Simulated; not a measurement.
¹⁷O NMR of the central transition in TeO₃

Cell: a computed structure from the Materials Project (it need not be an observed phase), atoms as given.

```cif
data_TeO3
_symmetry_space_group_name_H-M 'Pnma'
_symmetry_Int_Tables_number 62
_cell_length_a 5.1902
_cell_length_b 7.2354
_cell_length_c 4.9941
_cell_angle_alpha 90.000
_cell_angle_beta 90.000
_cell_angle_gamma 90.000
loop_
_atom_site_label
_atom_site_type_symbol
_atom_site_symmetry_multiplicity
_atom_site_Wyckoff_symbol
_atom_site_fract_x
_atom_site_fract_y
_atom_site_fract_z
Te Te 4 a 0.0000 0.5000 0.0000
O5 O 4 c 0.5259 0.2500 0.3767
O9 O 8 d 0.3092 0.9392 0.1848
```

One atom of each set is listed.

Method: Kohn–Sham DFT, r2SCAN, plane waves and PAW, scalar-relativistic, 500 eV cutoff, Γ-centred 5×3×5 k-points, Fermi–Dirac smearing 0.02 eV.

¹⁷O has I = 5/2 and Q = -25.58 mb (Pyykkö 2018); at 11.7 T its Larmor frequency is ν₀ = 67.6 MHz. Only the quadrupole interaction is simulated: positions count from each site's isotropic chemical shift, and J coupling is left out, as are shift anisotropy and dipolar coupling, which fast spinning averages.

(1) What does the ¹⁷O spectrum (fast magic-angle spinning) show for each site?

Results:

(1) 

| site | first shell | C_Q (MHz) | η | P_Q (MHz) | δ_QIS (ppm) | breadth (kHz) |
| --- | --- | --- | --- | --- | --- | --- |
| O5 | 2 Te at 1.92 Å, angle 142° | -10.4 | 0.50 | 10.8 | -153 | 23.9 |
| O9 | 2 Te at 1.90–1.91 Å, angle 142° | -10.4 | 0.46 | 10.7 | -152 | 23.8 |

δ_QIS = −(ν_Q²/30ν₀²)[I(I+1) − 3/4](1 + η²/3) × 10⁶ ppm with ν_Q = 3|C_Q|/[2I(2I−1)]; it falls as 1/B₀² in ppm, and the breadth as 1/B₀ in kHz.

The broadest static pattern spans 72 kHz. The table holds for spinning faster than that; slower spinning leaves sidebands.

At O5 and O9 V_zz runs parallel to the line that joins its two neighbours (within 1°) in each case.

Without spin–orbit coupling the gradients at and beside Te can be off by some per cent, at some sites by more.

A run of the calculation behind this (16 atoms in its input) took 28 s of wall time on one thread of Intel Xeon 6975P-C (Granite Rapids). Launch command: `dft run input.yaml --threads 1 --pin off --max-ram 2560MiB --backend cpu --events-out ev --progress --plain --runs-dir out`. The host was shared with other jobs. The program was a development build.
